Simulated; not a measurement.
# RbB6H6: a ladder of calculations

Cell of run 1: a Materials Project structure (computed, not necessarily an observed phase).

Space group Fm-3 (No. 202); a = 10.8797 Å.

| site | Wyckoff | site symmetry | x | y | z |
| --- | --- | --- | --- | --- | --- |
| Rb | 8c | 23. | 0.2500 | 0.7500 | 0.2500 |
| B | 48h | m.. | 0.4186 | 0.5000 | 0.8678 |
| H | 48h | m.. | 0.6383 | 0.5000 | 0.7736 |

One atom of each set is listed; the run and its k-mesh use a cell of 26 atoms with edges of 7.69, 7.69, 7.69 Å.

Relaxed positions (PBE, cell held):

Rb (0.2500, 0.7500, 0.2500)
B (0.4185, 0.5000, 0.8677)
H (0.6385, 0.5000, 0.7729)

All runs are DFT with the program (plane waves and PAW, scalar-relativistic unless spin–orbit coupling is named, Γ-centred meshes, Fermi–Dirac smearing where given) in this cell.

Run 1: PBE, atoms as given; 420 eV, 5×5×5 k-points, smearing 0.05 eV.
Run 2: PBE, atoms relaxed; 420 eV, 5×5×5 k-points, smearing 0.05 eV.
Run 3: r2SCAN, at the relaxed atoms; 500 eV, 5×5×5 k-points, smearing 0.05 eV.
Run 4: PBE with spin–orbit coupling, at the relaxed atoms; 420 eV, 5×5×5 k-points, smearing 0.05 eV.
Run 5: PBEsol, at the relaxed atoms; 420 eV, 5×5×5 k-points, smearing 0.05 eV.

| run | B V_zz (η) | H V_zz (η) |
| --- | --- | --- |
| 1 | -0.73 (0.06) | 1.98 (0.05) |
| 2 | -0.71 (0.07) | 1.92 (0.05) |
| 3 | ? | ? |
| 4 | -0.71 (0.07) | 1.92 (0.05) |
| 5 | -0.73 (0.06) | 1.95 (0.05) |

V_zz in 10²¹ V/m²; 2 of the 3 sets of like atoms are followed.

Question: Estimate the row of run 3.

Answer: B: -0.70 (0.06); H: 1.91 (0.05). It lies nearest to run 4, from whose tensors on these sites it differs by 0.01 at most (largest principal value of the difference). Taken one at a time, the positions of the atoms (as given or relaxed) move the tensors on these sites by up to 0.06 (largest principal value of the change, on H), the functional (between the two that differ most) by 0.04 (H), spin–orbit coupling by 0.00.

Run times: 5 timed runs behind this (inputs of 26 atoms) took 18 s to 2.8 min of wall time each (median 29 s), on one thread of Arm Neoverse V2. Launch command: `dft run input.yaml --threads 1 --pin off --max-ram 2560MiB --backend cpu --events-out ev --progress --plain --runs-dir out`. The hosts were shared with other jobs. The program was a development build.
